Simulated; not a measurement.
# Ta2O5 (P2/m): further runs

Aim: see how the results for Ta2O5 move with the level of theory and the settings. Levels: BLYP+D4, PBE. Tasks: relaxation of cell and atoms, single point.

Program: an electronic-structure code. These are calculated values, not measurements. Logs are shortened: lines on timing, memory, paths and dates and some standing lists are left out, and cuts for length are marked.

**1. The structure**

Symmetry: P2/m, No. 10, monoclinic system. Conventional cell: a = 3.841 Å, b = 3.863 Å, c = 6.778 Å, α = 90.00°, β = 105.57°, γ = 90.00°. Ta (site symmetry m) has 5 O at 1.90 to 2.00 Å as nearest neighbours. O (site symmetry 2/m) is surrounded by 2 Ta at 1.90 Å. Around O (site symmetry m) lie 3 Ta at 1.98 to 2.21 Å. O (site symmetry m) has 2 Ta at 1.93 Å as nearest neighbours.

The cell comes from a database or a generator and needn't be the stable form of this composition.

**2. Relaxation of cell and atoms, BLYP+D4**

Input file input.yaml:

```yaml
crystal:
  lattice:
    - [3.8414080139, 0.0, 0.0]
    - [0.0, 3.86271575, 0.0]
    - [-1.8189421445, 0.0, 6.5289594201]
  atoms:
    - { symbol: Ta, position: [0.35046927, 0.0, 0.20868547] }
    - { symbol: Ta, position: [0.64953073, 0.0, 0.79131453] }
    - { symbol: O, position: [0.5, 0.0, 0.5] }
    - { symbol: O, position: [0.81023943, 0.0, 0.12937875] }
    - { symbol: O, position: [0.18976057, 0.0, 0.87062125] }
    - { symbol: O, position: [0.3378757, 0.5, 0.20167071] }
    - { symbol: O, position: [0.6621243, 0.5, 0.79832929] }
hamiltonian:
  xc: blyp
  pseudopotentials: { kind: paw }
  dispersion: d4
kpoints:
  mp_grid: { grid: [7, 7, 4] }
scf:
  occupations: { method: fermi_dirac, width: 0.05 }
output:
  forces: true
  stress: true
  eigenvalues: true
relax:
  f_tol: 0.01
  max_steps: 40
  cell: { stress_tol: 0.05 }
```

Potentials or basis: built-in PAW.

On the command line:

```bash
dft run input.yaml --threads 4 --pin off --max-ram 11264MiB --backend cpu --events-out ev --progress --plain --runs-dir out
```

Output:

```text
Warning: RAYON_NUM_THREADS=4 ignored (pool sized by the plan → 4); use --threads N
Engine: dft, aarch64-unknown-linux-gnu
Pseudopotentials: kind: paw
Pseudopotential: Ta, paw, valence charge 13, recommended cutoff 420 eV (normal), Ta.paw
Pseudopotential: O, paw, valence charge 6, recommended cutoff 420 eV (normal), O.paw
Functional definition: BLYP
  parameter beta = 0.0042
  parameter a = 0.04918
  parameter b = 0.132
  parameter c = 0.2533
  parameter d = 0.349
  exchange = b88_x(beta = beta)
  correlation = lyp_c(a = a, b = b, c = c, d = d)
Crystal: 7 atoms, lattice volume = 96.878 Å³
Basis set: ecut = 420 eV, 1913 PW (Γ), exchange–correlation on 54×54×96 points (8 copies of the dense FFT grid, shifted against one another)
Bands: 35, of which v1, the nominal top of the filled ones, is band 28 counted from 1 (27 counted from 0)
Symmetry: 4 space group operations
Space group: P2/m (ITA 10), of the structure as read, at distance tolerance 4.6e-5 Å
k-points: 60 of 196
Non-local potential: Ta, projectors of the file, l = 0: 3, l = 1: 2, l = 2: 2, l = 3: 1
Non-local potential: O, projectors of the file, l = 0: 2, l = 1: 2, l = 2: 1
PAW form: soft (Blöchl's): semilocal exchange-correlation on the pseudo side does not see the compensation charge
PAW frozen core: Ta, regenerated for the run's functional, and the local potential with it (the file was generated under x = pbe(κ = 0.804, μ = 0.2195149727645171), c = pbe(β = 0.06672455060314922))
PAW frozen core: O, regenerated for the run's functional, and the local potential with it (the file was generated under x = pbe(κ = 0.804, μ = 0.2195149727645171), c = pbe(β = 0.06672455060314922))
PAW one-centre angular grid: Ta, 590 points (default); XC on 64 Gauss nodes
PAW one-centre angular grid: O, 110 points (default); XC on 64 Gauss nodes
Initial density: superposition of atomic densities (neutral atoms: chi_scale 0, normalization atom), corrected by the library's trained network
Initial wavefunctions: pseudopotential atomic-orbital guess
Functional: x = b88, c = lyp
SCF iter   1: F=—  HF=-22769.752996 eV  |F-HF|=—  |Δ(HF+E_count)|=         —  Δρ=1.93e-2  dr2=2.50e-1  ethr=1.77e-3  ⟨swp⟩=5.8  Hψ=8790  notcnv=0  defer=1
preconditioner: auto → Resta (q_TF=auto, 2.490 Å⁻¹)  ε∞=5.3  [insulator: Δε(μ)=2.619 eV  Ē_g=11.543 eV  σ=0.050 eV  W_gap=1.00  n_scr=26 (ndim 8)  ℏωp=23.9 eV  f_vac=0.158  D(μ)=0.00/eV (n_scr^D=0)  ε∞_Penn≈5.3]
SCF iter   2: F=—  HF=-22769.693544 eV  |F-HF|=—  |Δ(HF+E_count)|=   5.95e-2  Δρ=4.52e-3  dr2=1.73e-2  ethr=4.46e-4  ⟨swp⟩=2.0  Hψ=3948  notcnv=0  defer=82
SCF iter   3: F=—  HF=-22769.690267 eV  |F-HF|=—  |Δ(HF+E_count)|=   3.28e-3  Δρ=1.42e-3  dr2=8.65e-4  ethr=3.10e-5  ⟨swp⟩=2.0  Hψ=3301  notcnv=0  defer=82
SCF iter   4: F=—  HF=-22769.690559 eV  |F-HF|=—  |Δ(HF+E_count)|=   2.91e-4  Δρ=6.08e-4  dr2=2.65e-4  ethr=1.54e-6  ⟨swp⟩=2.4  Hψ=3353  notcnv=0  defer=82
SCF iter   5: F=—  HF=-22769.690527 eV  |F-HF|=—  |Δ(HF+E_count)|=   3.16e-5  Δρ=1.17e-4  dr2=3.03e-5  ethr=4.73e-7  ⟨swp⟩=2.0  Hψ=3018  notcnv=0  defer=82
[... 114 lines left out ...]
Internal energy: -22769.725845 eV  (E = F + TS)
E sigma→0 (E₀):  -22769.725845 eV
Fermi energy:    8.230012 eV
--- Per-component energies (eV) ---
  E_band       = -545.405149
  E_kinetic    = 1599.321059
  E_local      = -4449.388663  (includes V_loc(G=0)·N_el)
  E_nonlocal   = 271.153742
  E_hartree    = 1650.710327
  E_xc         = -792.713258
  E_vxc        = -860.623726  (∫ρ·V_xc dr)
  E_paw        = -17653.489367  (= ΣΔE_a)
  E_vpaw       = -407.301126  (= ΣTr[D̂ρ^β])
  E_aug_tail   = 0.012680  (compensation charges beyond the density's cutoff)
  E_ewald      = -3393.865799
  E_disp       = -1.949720  (pairwise vdW)
  E_core_change = 0.483155  (= ΣΔE_core)
  E_smearing   = -0.000000  (= −TS)
  E_closure    = 0.000000  (closes the sum)
  Σ components = -22769.725845   (vs F -22769.725845, Δ=0.00e0)
--- Forces (eV/Å), atoms counted from 1 ---
  atom   1  Ta     0.00039365     0.00000000     0.00071383
  atom   2  Ta    -0.00039365     0.00000000    -0.00071383
  atom   3  O      0.00000000     0.00000000     0.00000000
  atom   4  O      0.00011633     0.00000000    -0.00019844
  atom   5  O     -0.00011633     0.00000000     0.00019844
  atom   6  O      0.00085002     0.00000000     0.00017756
  atom   7  O     -0.00085002     0.00000000    -0.00017756
  max |Σ_I F_I| component: 1.08e-19 eV/Å
--- Stress (GPa, compression-positive) ---
        0.006255       0.000000      -0.023077
        0.000000       0.009572       0.000000
       -0.023077       0.000000       0.011469
  P = ⅓ Tr σ = 0.0091 GPa (0.091 kbar)
--- Band table (eV; the first three rows and the last of 60) ---
  k-point 0: bands = ["-60.8600", "-60.8534", "-27.5728", "-27.3968", "-27.3619", "-27.3484", "-27.2161", "-27.1988", "-11.1516", "-10.3919", "-9.8351", "-9.7570", "-9.7196", "2.1192", "2.2459", "2.3438", "3.9477", "3.9895", "4.5623", "4.7166", "4.9976", "5.3693", "5.6790", "6.0997", "6.1746", "6.3015", "6.4601", "6.5108", "9.3810", "9.7247", "9.8663", "11.3435", "11.3839", "12.3789", "12.8053"]
  k-point 1: bands = ["-60.8599", "-60.8536", "-27.5462", "-27.3983", "-27.3897", "-27.3468", "-27.2147", "-27.2002", "-11.0745", "-10.3949", "-9.9645", "-9.7664", "-9.6595", "1.5165", "2.2454", "3.0458", "4.0480", "4.1823", "4.5054", "4.5452", "4.9001", "5.4060", "5.7824", "6.1579", "6.1761", "6.2036", "6.3811", "6.4563", "9.3621", "9.7462", "9.8535", "11.2712", "11.4759", "12.7640", "12.8384"]
  k-point 2: bands = ["-60.8597", "-60.8538", "-27.5022", "-27.4350", "-27.3997", "-27.3454", "-27.2130", "-27.2019", "-10.9825", "-10.3993", "-10.0826", "-9.7637", "-9.6363", "1.2799", "2.1616", "3.5541", "4.1265", "4.3158", "4.4297", "4.5575", "4.6483", "5.4461", "5.9434", "6.0453", "6.1802", "6.2708", "6.2955", "6.3457", "9.3450", "9.7658", "9.8431", "11.1958", "11.5648", "12.7274", "12.7882"]
  k-point 59: bands = ["-60.8563", "-60.8546", "-27.5579", "-27.5107", "-27.4143", "-27.3681", "-27.3084", "-27.3016", "-10.2446", "-9.7378", "-9.5853", "-8.4709", "-8.4319", "1.1845", "1.7357", "1.7777", "1.9932", "2.2502", "2.3264", "2.6005", "2.9140", "3.3866", "4.5419", "4.7347", "4.8702", "6.3646", "6.9561", "7.0403", "10.3020", "11.8682", "12.4305", "12.8554", "13.2715", "13.4920", "14.1979"]
--- Relaxed structure (7 steps of the walk, 6 accepted, 2 SCFs on fresh bases) ---
  F+E_penalty+E_count = -22769.72584490 eV   max|allowed force component| = 8.500e-4 eV/Å   (the final SCF, on the basis selected at the relaxed cell)
  cell:  # Å, volume = 99.0220 Å³
    - [3.8621152101235894, -5.781177320120512e-18, -0.026036108024657445]
    - [-5.813244676735246e-18, 3.888662417649992, 8.498011914475008e-18]
    - [-1.8729988559725794, 1.710121452243481e-17, 6.605976443450821]
  atoms:
    - { symbol: Ta, position: [0.3544559845886486, 4.1108090551106594e-19, 0.20978077699220707] }
    - { symbol: Ta, position: [0.6455440154113514, -4.1108090551106594e-19, 0.7902192230077929] }
    - { symbol: O, position: [0.5, 3.851859888774472e-34, 0.49999999999999994] }
    - { symbol: O, position: [0.8146925294454759, 3.9894587753439033e-19, 0.13044172374389684] }
    - { symbol: O, position: [0.18530747055452412, -3.9894587753439053e-19, 0.8695582762561032] }
    - { symbol: O, position: [0.34990607073418767, 0.5, 0.20275945059918393] }
    - { symbol: O, position: [0.6500939292658122, 0.5, 0.797240549400816] }
```

Run time: 32 s. Hardware: 4 threads of Arm Neoverse V1, shared host; peak memory 0.51 GiB.

What came out:

| Item | Value |
| --- | --- |
| Free energy | -22769.7258 eV |
| Relaxed volume | 14.15 Å³/atom |
| Relaxed cell | a = 3.862 Å, b = 3.889 Å, c = 6.866 Å, α = 90.00°, β = 106.22°, γ = 90.00° |
| Space group after relaxing (to 0.05 Å) | Cmmm (No. 65) |
| Energy gained by relaxing | 4.9 meV/atom |
| Ionic steps | 8 |
| Pressure after relaxing | 0.0 GPa |
| Band gap on the k mesh | 2.30 eV, indirect (least direct gap 2.87 eV) |

The path:
| step | energy change (eV) | largest force (eV/Å) | volume (Å³) |
| --- | --- | --- | --- |
| 1 | 0.0000 | 0.1139 | 96.88 |
| 2 | -0.0206 | 0.0370 | 99.24 |
| 3 | -0.0228 | 0.0313 | 98.96 |
| 4 | -0.0235 | 0.0179 | 98.89 |
| 5 | -0.0235 | 0.0009 | 98.94 |
| 6 | -0.0345 | 0.0012 | 98.94 |
| 7 | -0.0342 | 0.0009 | 99.02 |
| 8 | -0.0345 | 0.0009 | 99.02 |

Final structure:
```
Ta O
1.0
     3.86212    0.00000   -0.02604
     0.00000    3.88866    0.00000
    -1.87300    0.00000    6.60598
Ta O
2 5
Cartesian
  0.9760 0.0000 1.3766
  1.0131 0.0000 5.2034
  0.9946 0.0000 3.2900
  2.9021 0.0000 0.8405
  -0.9130 0.0000 5.7395
  0.9716 1.9443 1.3303
  1.0175 1.9443 5.2496
```

Caveat: odd divisions of the mesh miss points on the zone boundary, where band edges often lie, so the gap on the mesh can be too wide; the plane-wave basis is chosen anew once the cell has moved, so the energies of steps on either side of that aren't comparable; the pressure holds a Pulay correction of +0.7 GPa for the finite cutoff; spin-orbit coupling is left out, which moves the levels of the heavy elements; the PAW data sets come from PBE, with cores solved anew for the run's functional, which leaves a small shift of forces and pressure.

**3. Single point, PBE**

Edit input.yaml of step 2 so:

```diff
@@ -14,5 +14,4 @@
 hamiltonian:
-  xc: blyp
+  xc: pbe
   pseudopotentials: { kind: paw }
-  dispersion: d4
 kpoints:
@@ -20,3 +19,3 @@
 scf:
-  occupations: { method: fermi_dirac, width: 0.05 }
+  occupations: { method: gaussian, width: 0.015 }
 output:
@@ -25,5 +24,5 @@
   eigenvalues: true
-relax:
-  f_tol: 0.01
-  max_steps: 40
-  cell: { stress_tol: 0.05 }
+  write_density: true
+  write_potential: true
+  elf: true
+  volumetric_format: npy
```

Potentials or basis: built-in PAW.

On the command line:

```bash
dft run input.yaml --threads 4 --pin off --max-ram 11264MiB --backend cpu --events-out ev --progress --plain --runs-dir out
```

It took 3.9 s on 4 threads of Arm Neoverse V1, shared host; peak memory 0.48 GiB.

Results (log left out):

| Item | Value |
| --- | --- |
| Free energy | -22709.1783 eV |
| Pressure | 4.2 GPa |
| Largest force | 0.069 eV/Å |
| Band gap on the k mesh | 2.33 eV, indirect (least direct gap 2.92 eV) |

Forces in eV/Å, atoms in the order of the input:
```
Ta   0.021  0.000 -0.023
Ta  -0.021  0.000  0.023
O    0.000  0.000  0.000
O    0.006  0.000  0.069
O   -0.006  0.000 -0.069
O    0.006  0.000  0.031
O   -0.006  0.000 -0.031
```

Stress tensor (GPa, compression positive):
```
3.85 0.00 0.00
0.00 4.61 0.00
0.00 0.00 4.04
```

Levels at points of the mesh, in eV from the valence-band top:
```csv
k point,band 26,band 27,band 28,band 29,band 30,band 31
"(0.00, 0.00, 0.00)",-0.76,-0.56,-0.54,2.37,2.76,2.91
"(0.00, 0.00, -0.50)",-0.81,-0.72,-0.72,2.33,2.80,2.87
```

Caveat: odd divisions of the mesh miss points on the zone boundary, where band edges often lie, so the gap on the mesh can be too wide; the pressure holds a Pulay correction of +0.6 GPa for the finite cutoff; spin-orbit coupling is left out, which moves the levels of the heavy elements.
